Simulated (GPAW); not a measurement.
Crystal: TiO2.

```xyz
6
Lattice="4.5998 0.0000 0.0000 0.0000 4.5998 0.0000 0.0000 0.0000 2.9592" Properties=species:S:1:pos:R:3 pbc="T T T"
Ti    0.0000    0.0000    1.4796
Ti    2.2999    2.2999    0.0000
O     1.3998    1.3998    1.4796
O     0.9001    3.6997    0.0000
O     3.6997    0.9001    0.0000
O     3.2000    3.2000    1.4796
```

The cell is a database's computed one.

```yaml
Program: GPAW 26.7.0
Task: relaxation of cell and atoms
Functional: TASK
Potentials_or_basis: GPAW PAW data sets (gpaw-data 1.2.1)
Cutoff: 800 eV
Basis: pw
k_mesh: 4 × 4 × 6
Occupations: fermi-dirac, width 0.05 eV
Spin: no spin polarisation
```

At the start: pressure 14.6 GPa; volume 10.44 Å³/atom.

**Question.** Where does the relaxation end?

**Answer.** Over 10 steps the energy falls by 31.2 meV/atom and the volume is 11.12 Å³/atom (+6.5 %); space group P4_2/mnm (No. 136, to 0.05 Å).

Step by step:
| step | energy change (eV) | largest force (eV/Å) | pressure (GPa) | volume (Å³) |
| --- | --- | --- | --- | --- |
| 1 | 0.0000 | 0.0540 | 14.63 | 62.61 |
| 2 | -0.0380 | 0.0024 | 12.73 | 63.04 |
| 3 | -0.1730 | 0.2242 | 1.00 | 66.12 |
| 4 | -0.1780 | 0.1828 | 0.12 | 66.44 |
| 5 | -0.1831 | 0.0610 | -0.47 | 66.74 |
| 6 | -0.1841 | 0.0060 | -0.23 | 66.74 |
| 7 | -0.1844 | 0.0363 | 0.05 | 66.69 |
| 8 | -0.1850 | 0.0566 | 0.36 | 66.63 |
| 9 | -0.1859 | 0.0613 | 0.58 | 66.62 |
| 10 | -0.1870 | 0.0369 | 0.46 | 66.69 |

Final structure:
```
Ti O
1.0
     4.71253    0.00000    0.00000
     0.00000    4.71253    0.00000
     0.00000    0.00000    3.00300
Ti O
2 4
Direct
  0.00000 0.00000 0.50000
  0.50000 0.50000 0.00000
  0.30680 0.30680 0.50000
  0.19320 0.80680 0.00000
  0.80680 0.19320 0.00000
  0.69320 0.69320 0.50000
```

Caveat: the k mesh is coarse; the real-space grid changes only in steps as the cell moves; the PAW data sets were made with another functional, which shifts forces and pressure a little.

Run time: the TASK cell relaxation behind this (6 atoms in its input) took 31 min (wall time) on one thread of Intel Xeon Platinum 8488C (Sapphire Rapids). The host was shared with other jobs.
